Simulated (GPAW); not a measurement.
Here is a GPAW 26.7.0 calculation.

File run.py:

```python
from ase.calculators.mixing import SumCalculator
from ase.filters import FrechetCellFilter
from ase.io import read, write
from ase.optimize import LBFGS
from dftd3.ase import DFTD3
from gpaw import GPAW, PW

atoms = read('CdTe.xyz')

calc = GPAW(mode=PW(600),
            xc='PBE',
            kpts={'size': (7, 7, 7), 'gamma': True},
            occupations={'name': 'fermi-dirac', 'width': 0.05},
            nbands=18,
            convergence={'density': 1e-05, 'forces': 0.0001},
            maxiter=150,
            txt='gpaw.txt')
atoms.calc = SumCalculator([calc, DFTD3(method='pbe', damping='d3bj')])
opt = LBFGS(FrechetCellFilter(atoms), trajectory='relax.traj', logfile='-')
done = opt.run(fmax=0.05, steps=60)
calc.write('gs.gpw')
write('result.traj', atoms)
print('Converged:', done)
print('Cell:', atoms.cell.cellpar().round(4))
print('Volume:', round(atoms.get_volume(), 4))
print(atoms.get_scaled_positions().round(5))
```

The input CdTe.xyz:

```xyz
2
Lattice="0.0000000000 3.2050000000 3.2050000000 3.2050000000 0.0000000000 3.2050000000 3.2050000000 3.2050000000 0.0000000000" Properties=species:S:1:pos:R:3 pbc="T T T"
Te     4.8075000000      4.8075000000      4.8075000000
Cd     0.0000000000      0.0000000000      0.0000000000
```

Potentials or basis: GPAW PAW data sets (gpaw-data 1.2.1), pw.

Command:

```bash
$ OMP_NUM_THREADS=1 python run.py
```

Question: Estimate the relaxed volume.

Answer: 34.22 Å³/atom.

Question: What does it give for the band gap on the k mesh?

Answer: 0.75 eV, direct.

Question: Estimate the space group after relaxing (to 0.05 Å).

Answer: F-43m (No. 216).

Final structure:
```yaml
crystal:
  lattice:
    - [0.00000, 3.24651, 3.24651]
    - [3.24651, 0.00000, 3.24651]
    - [3.24651, 3.24651, 0.00000]
  atoms:
    - { symbol: Te, position: [0.75000, 0.75000, 0.75000] }
    - { symbol: Cd, position: [0.00000, 0.00000, 0.00000] }
```

Caveat: the real-space grid changes only in steps as the cell moves; spin-orbit coupling is left out, which moves the levels of the heavy elements. Zero-point motion and thermal expansion aren't in these numbers.

Time and hardware: the PBE+D3(BJ) cell relaxation behind this (2 atoms in its input) took 40 s (wall time) on one thread of Arm Neoverse V2. The host was shared with other jobs, which can slow a run.
